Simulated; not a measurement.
A plane-wave DFT run (scalar-relativistic PAW potentials unless the input names others): input and command.

```yaml
crystal:
  lattice:
    - [0.0, 2.2799909903, 2.2799909903]
    - [2.2799909903, 0.0, 2.2799909903]
    - [2.2799909903, 2.2799909903, 0.0]
  atoms:
    - { symbol: Nb, position: [0.0, 0.0, 0.0] }
    - { symbol: H, position: [0.25, 0.25, 0.25] }
    - { symbol: H, position: [0.75, 0.75, 0.75] }
basis:
  ecutwfc: 420
kpoints:
  mp_grid: { grid: [0, 14, 14] }
hamiltonian:
  xc: pbe
scf:
  occupations: { method: gaussian, width: 0.1 }
  max_iter: 60
output:
  forces: true
  eigenvalues: true
  stress: true
```

```bash
dft run input.yaml --threads 2 --pin off --max-ram 5120MiB --backend cpu --events-out ev --progress --plain --runs-dir out
```

Q: Will this input run?

A: The program refuses it, because of a mesh with a zero (kpoints.mp_grid.grid: [14, 14, 14] → [0, 14, 14]). With the sound run's settings it is accepted.

Abridged log:
```
Error: invalid value for `kpoints.mp_grid.grid`: each dimension must be in 1..=255
```